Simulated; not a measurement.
The calculation used an electronic-structure code, DFT PBE, scalar-relativistic, plane waves, PAW. All cells share a 420 eV cutoff and Γ-centred k meshes spaced at most about 0.3 Å⁻¹ (about 0.25 or finer for metals, 2π included). No spin polarisation.

Each guess is relaxed in cell and atoms at zero pressure, on a coarse mesh first where it starts far from rest and then on a converged one. The steps can't lower the symmetry of the start, but it can rise. Energies are static (0 K, no zero-point motion).

This guess for MoIr3 isn't its lowest structure:

```
CELL_PARAMETERS angstrom
4.37328 0.00000 0.00000
-2.18664 3.78737 0.00000
0.00000 0.00000 4.05978
ATOMIC_POSITIONS crystal
Mo 0.66667 0.33333 0.50000
Ir 0.33333 0.66667 0.50000
Ir 0.00000 0.00000 0.24258
Ir 0.00000 0.00000 0.75742
```

Question: Where does the relaxation end?

Answer: P-6m2 at 16.8 Å³/atom → P-6m2 at 19.5 Å³/atom. Conventional cell: a = 4.258 Å, c = 4.979 Å. Mo has 3 Ir at 2.46 Å and 6 Ir at 2.79 Å; around Ir on a site of symmetry -6m2 lie 3 Mo at 2.46 Å and 6 Ir at 2.79 Å; Ir on a site of symmetry 3m is surrounded by 1 Ir at 2.34 Å, 1 Ir at 2.64 Å, 3 Ir at 2.79 Å and 3 Mo at 2.79 Å.

```cif
data_structure
_symmetry_space_group_name_H-M 'P-6m2'
_symmetry_Int_Tables_number 187
_cell_length_a 4.2584
_cell_length_b 4.2584
_cell_length_c 4.9786
_cell_angle_alpha 90.000
_cell_angle_beta 90.000
_cell_angle_gamma 120.000
_cell_volume 78.19
loop_
_atom_site_label
_atom_site_type_symbol
_atom_site_symmetry_multiplicity
_atom_site_Wyckoff_symbol
_atom_site_fract_x
_atom_site_fract_y
_atom_site_fract_z
_atom_site_occupancy
Mo1 Mo 1 f 0.66667 0.33333 0.50000 1
Ir1 Ir 1 d 0.33333 0.66667 0.50000 1
Ir2 Ir 2 g 0.00000 0.00000 0.23522 1
```

Question: How far does this end lie above the lowest form of MoIr3 relaxed in the same way, and what is that form?

Answer: It lies 0.94 eV/atom above the lowest of the 6 forms computed, a structure that the Crystallography Open Database (COD) lists, of the Ni3Sn (D0_19) type. Space group P6_3/mmc (No. 194), hexagonal, a = 5.537 Å, c = 4.413 Å. Mo has 12 Ir at 2.73–2.77 Å; Ir has 8 Ir at 2.72–2.77 Å and 4 Mo at 2.73–2.77 Å. That form has 14.6 Å³/atom and no gap on its mesh, nor has the guess's end. Counting all near atoms (those within 1.25 times the shortest distance at each site; a plus sign parts nearer from farther groups; a slash parts the counts of unlike sites), the guess's end has Mo 3+6, Ir 1+7/3+6 and the lowest form has Mo 12, Ir 12.

Spin–orbit coupling, which can matter for Ir, is left out. Some candidate types were left out of the draw beforehand, so a known form may be missing.
